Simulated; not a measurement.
## Band alignment of van der Waals layers

Plane-wave DFT, PBE (D3 dispersion in the geometry where needed), scalar-relativistic PAW potentials, cutoff 420 eV, no spin-orbit coupling; no spin polarisation. Each layer was relaxed alone in vacuum; layers built from a prototype may never have been made or may have a lower form. Levels count down from the vacuum level.

| layer | valence top (eV) | conduction bottom (eV) |
| --- | --- | --- |
| GeS (Pmn2_1 as a slab) | 4.87 | 3.28 |
| NiO₂ (P-3m1 as a slab) | 8.11 | 6.79 |
| GaSe (P-6m2 as a slab) | 5.83 | 3.78 |
| SnS₂ (P-3m1 as a slab) | 6.77 | 5.19 |

Question: Line the vacuum levels up. What type is each pair, where do electrons and holes collect, and what gap is left across the pair?

Answer:
```tsv
pair	type	electrons	holes	highest valence top to lowest conduction bottom (eV)
GeS / NiO₂	III (broken)	NiO₂	GeS	-1.92
GeS / GaSe	II (staggered)	GaSe	GeS	1.09
GeS / SnS₂	III (broken)	SnS₂	GeS	-0.32
NiO₂ / GaSe	III (broken)	NiO₂	GaSe	-0.96
NiO₂ / SnS₂	III (broken), close call	NiO₂	SnS₂	-0.02
GaSe / SnS₂	II (staggered)	SnS₂	GaSe	0.64
```

Electrons fall to the conduction band that lies deepest under vacuum, holes rise to the shallowest valence band. Type II parts the carriers (detectors, tunnel transistors once the gap left is small), type I gathers them (emitters), and in type III charge moves over until a dipole builds up, so the rule fails there. It holds best for weak coupling; no stack was computed, and quasiparticle corrections widen the gap of a free layer by about 1 eV or more. That can turn type III into II. A close call has an offset or a gap across the pair under 0.1 eV in size, or puts a carrier in the layer whose edges move out most (as a rule the one with the wider gap) by a margin that the corrections can undo; such pairs can change type.

Spin-orbit coupling, left out, can lift the valence top by a tenth of an eV or more in selenides, tellurides and layers of other heavy elements.

Cost: about 6.5 core-minutes for the runs cited, on Arm Neoverse V1, Intel Xeon 6975P-C (Granite Rapids) (shared hosts).